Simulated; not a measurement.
NaSbF6: settings compared

Launch command:

```bash
dft run input.yaml --threads 1 --pin off --max-ram 2560MiB --backend cpu --events-out ev --progress --plain --runs-dir out
```

input.yaml:

```yaml
crystal:
  lattice:
    - [0.0, 4.08357, 4.08357]
    - [4.08357, 0.0, 4.08357]
    - [4.08357, 4.08357, 0.0]
  atoms:
    - { symbol: Sb, position: [0.0, 0.0, 0.0] }
    - { symbol: F, position: [0.783, 0.217, 0.217] }
    - { symbol: F, position: [0.217, 0.783, 0.217] }
    - { symbol: F, position: [0.217, 0.783, 0.783] }
    - { symbol: F, position: [0.783, 0.217, 0.783] }
    - { symbol: F, position: [0.217, 0.217, 0.783] }
    - { symbol: F, position: [0.783, 0.783, 0.217] }
    - { symbol: Na, position: [0.5, 0.5, 0.5] }
  symmetry: { tolerance: 0.0003 }
kpoints:
  mp_grid: { grid: [4, 4, 4], shift: [0, 0, 0] }
magnetization:
  spin_polarized: false
scf:
  occupations: { method: fermi_dirac, width: 0.0646 }
hamiltonian:
  pseudopotentials: { kind: paw }
  xc: r2scan
basis:
  ecutwfc: 500
output:
  forces: true
  stress: true
  eigenvalues: true
  write_density: true
  write_potential: true
  elf: true
  volumetric_format: npy
```

Origin of the cell: a database entry, scaled a little.

Output of this run (shortened):

```
SCF iter   1: F=—  HF=-12849.026632 eV  Δρ=9.46e-3  dr2=8.75e-2  dr2_τ=4.04e-1  defer=3
SCF iter   2: F=—  HF=-12849.163469 eV  Δρ=4.37e-3  dr2=1.01e-2  dr2_τ=2.09e-3  defer=20
SCF iter   3: F=—  HF=-12849.164592 eV  Δρ=1.51e-3  dr2=1.45e-3  dr2_τ=2.05e-4  defer=20
SCF iter   4: F=—  HF=-12849.164605 eV  Δρ=2.32e-4  dr2=3.92e-5  dr2_τ=5.54e-6  defer=20
SCF iter   5: F=—  HF=-12849.164697 eV  Δρ=5.28e-5  dr2=3.21e-6  dr2_τ=6.18e-7  defer=20
SCF iter   6: F=—  HF=-12849.164701 eV  Δρ=9.06e-6  dr2=1.14e-7  dr2_τ=1.44e-8  defer=20
SCF iter   7: F=-12849.164702 eV  HF=-12849.164702 eV  Δρ=3.01e-6  dr2=1.06e-8  dr2_τ=9.32e-10
WARN: The input density's exchange-correlation potential varies sharply where the density is thin. Do not read a vacuum level from v_tot or v_xc, or from such a field of the output density. O […]
SCF 1 converged in 7 iterations: F = -12849.164702 eV  dr2 = 1.06e-8
SCF converged after 7 iterations
Free energy (F): -12849.164702 eV
Harris-Foulkes:  -12849.164702 eV  (|F-HF|=4.76e-8)
Internal energy: -12849.164702 eV  (E = F + TS)
E sigma→0 (E₀):  -12849.164702 eV
Fermi energy:    1.954311 eV
--- Per-component energies (eV) ---
  E_band       = -938.513315
  E_kinetic    = 1596.530022
  E_local      = -8987.362312  (includes V_loc(G=0)·N_el)
  E_nonlocal   = 936.248148
  E_hartree    = 3659.543978
  E_xc         = -640.191800
  E_vxc        = -856.832886  (∫ρ·V_xc dr)
  E_paw        = -6109.526655  (= ΣΔE_a)
  E_vpaw       = -1010.030469  (= ΣTr[D̂ρ^β])
  E_aug_tail   = 0.006934  (compensation charges beyond the density's cutoff)
  E_vtau       = 63.841737  (kinetic-family band-sum trace: ∫τ·v_τ [+ j·A + Jᵃ·Aᵃ] dr)
  E_ewald      = -3304.704437
  E_core_change = 0.291421  (= ΣΔE_core)
  E_smearing   = -0.000000  (= −TS)
  Σ components = -12849.164702   (vs F -12849.164702, Δ=0.00e0)
--- Forces (eV/Å), atoms counted from 1 ---
  atom   1  Sb    -0.000000     0.000000    -0.000000
  atom   2  F      4.744186    -0.000000     0.000000
  atom   3  F      0.000000     4.744186     0.000000
  atom   4  F     -4.744186     0.000000    -0.000000
  atom   5  F     -0.000000    -4.744186     0.000000
  atom   6  F      0.000000    -0.000000     4.744186
  atom   7  F     -0.000000    -0.000000    -4.744186
  atom   8  Na     0.000000    -0.000000     0.000000
  max |Σ_I F_I| component: 3.55e-15 eV/Å
--- Stress (GPa, compression-positive) ---
       18.958802       0.000000       0.000000
        0.000000      18.958802       0.000000
        0.000000       0.000000      18.958802
  P = ⅓ Tr σ = 18.9588 GPa (189.588 kbar)
```

The same input was run again with these changes:

1. `basis.xc_grid` default → 1
2. `scf.mixing.preconditioner` default → kerker; `basis.ecutwfc` 500 → "450 eV"
3. `scf.n_extra_bands` default → 4
4. `scf.occupations.width` 0.0646 → default; `scf.occupations.method` fermi_dirac → tetrahedron; `magnetization` { spin_polarized: false } → { spin_polarized: true } (starts: random); `accuracy` default → low; typed moments: Sb1 -4, F2 0.5, F3 0.5, F4 -1, F5 -1, F6 -0.5, F7 -1, Na8 -2

```tsv
run	end	SCF iterations	P (GPa)	max force component (eV/Å)	moment (μB)	ΔE(σ→0) (meV/atom)
base	converged	7	18.96	4.744	–	0
1	converged	7	18.97	4.765	–	-1.05
2	converged	8	18.99	4.750	–	1.76
3	converged	7	18.96	4.744	–	0.00
4	converged	17	18.96	4.744	0.00	-0.01
```

Energies are compared only where functional, datasets, charge and starting cell are the same.

Caveats of the base run: no spin-orbit coupling, though heavy elements are present; the database entry stands far from equilibrium and may be faulty; the exchange-correlation potential is rough where the density is thin.

Run 2: the cutoff lies below the datasets' advice.
Run 4: a starting moment was lost; forces and stress under tetrahedra may miss the slope of the energy.

Time of the base run: 9 s on 1 thread of Arm Neoverse V2, with other jobs on the host, peak memory 0.75 GiB, from the program's own first density.
